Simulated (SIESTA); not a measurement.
Crystal: AlPt.

```
Pt Al
1.0
     3.09155    0.00000    0.00000
     0.00000    3.09155    0.00000
     0.00000    0.00000    3.09155
Pt Al
1 1
Cartesian
  1.5458 1.5458 1.5458
  0.0000 0.0000 0.0000
```

Measurements of this composition are mostly on another form, of space group No. 198.

```yaml
Program: SIESTA 5.4.2
Task: single point
Functional: PBE
Potentials_or_basis: PseudoDojo 0.4 standard (PBE files)
Basis: DZP (energy shift 0.003 Ry; two zetas on semicore shells)
Grid_cutoff: 800 Ry
Energy_shift: 0.003 Ry
k_mesh: 9 × 9 × 9
Occupations: fermi-dirac, width 0.05 eV
Spin: no spin polarisation
```

On this cell: pressure -0.3 GPa; largest force zero by symmetry; band gap on the k mesh none (metal or under the smearing width).

The same run follows on a disturbed copy (atoms moved at random, drawn with an rms of 0.05 Å):

```
Pt Al
1.0
     3.09155    0.00000    0.00000
     0.00000    3.09155    0.00000
     0.00000    0.00000    3.09155
Pt Al
1 1
Direct
  0.50628 0.51970 0.49067
  0.99902 0.99472 0.00385
```

Problem. What does the disturbed cell give?

Solution. The energy (extrapolated to zero smearing) moves by +8.9 meV/atom; pressure 0.3 GPa; largest force 0.400 eV/Å; band gap on the k mesh none (metal or under the smearing width).

Forces on the atoms (eV/Å):
```
Pt  -0.103 -0.342  0.182
Al   0.104  0.341 -0.182
```

Stress tensor (GPa, compression positive):
```
 0.39  0.24 -0.12
 0.24  0.09 -0.42
-0.12 -0.42  0.34
```

Caveats: short orbitals over semicore shells can move pressures by several GPa; the basis of atomic orbitals isn't converged, which shifts pressures, moduli and gaps.

Timing: two timed runs behind this (PBE single point; inputs of 2 atoms) needed 1.7 min of wall time each, on one thread of Intel Xeon Platinum 8488C (Sapphire Rapids). Launch command: `siesta < AlPt.fdf > AlPt.out 2>&1`. The hosts were shared with other jobs, which can slow a run.
